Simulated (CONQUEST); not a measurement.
**CuI (Marshite) under changes of volume**

One of the cells (27.859 Å³/atom); the others are scaled copies at fixed shape and fractional positions:

```
I Cu
1.0
     4.28719    0.00000    0.00000
     0.00000    4.28719    0.00000
     0.00000    0.00000    6.06300
I Cu
2 2
Cartesian
  0.0000 0.0000 0.0000
  2.1436 2.1436 3.0315
  0.0000 2.1436 1.5157
  2.1436 0.0000 4.5473
```

| Item | Value |
| --- | --- |
| Program | CONQUEST 1.3 |
| Functional | PBEsol |
| Potentials or basis | PseudoDojo NC PBEsol, DZP, grid of 48 × 48 × 64 points |
| k mesh | 6 × 6 × 5 |
| Occupations | fermi-dirac, width 0.05 eV |
| Spin | no spin polarisation |

```csv
volume (Å³/atom),energy over the lowest point (meV/atom),pressure (GPa),gap on the mesh (eV)
26.188,3.08,1.4,1.56
26.745,0.00,0.4,1.49
27.302,0.54,-0.6,1.42
27.859,4.02,-1.4,1.35
28.417,10.06,-2.1,1.29
28.974,18.35,-2.7,1.24
29.531,?,?,?
```

Task: What does the run at 29.531 Å³/atom give?

Result: Energy over the lowest point 28.75 meV/atom; pressure -3.3 GPa; gap on the mesh 1.18 eV.

Worked out: A Birch-Murnaghan fit of order 3 (a polynomial in V^(-2/3)) to the other rows has its minimum at 26.94 Å³/atom with B0 = V·E''(V) = 46 GPa and B' = 6.5. It gives 28.44 meV/atom at 29.531 Å³/atom, against the run's 28.75, and -dE/dV = -3.1 GPa, against -3.3. A straight line through the other rows of the gap, of slope -3.21 eV per unit of ln V, extrapolates to 1.17 eV, against the run's 1.18.

Energies are extrapolated to zero smearing.

Caveats: spin-orbit coupling is left out, which moves the levels of the heavy elements; an odd mesh through Γ misses points on the zone boundary, where band edges often lie; the basis of atomic orbitals isn't converged, which shifts pressures, moduli and gaps; the run breaks the cell's symmetry a little (some runs).

Timing: 7 timed runs behind this (PBEsol equation of state) took 75 to 99 s of wall time each (median 77 s), on one thread of AMD EPYC 7R43 (Zen 3). Launch command: `OMP_NUM_THREADS=1 Conquest`. The hosts were shared with other jobs.
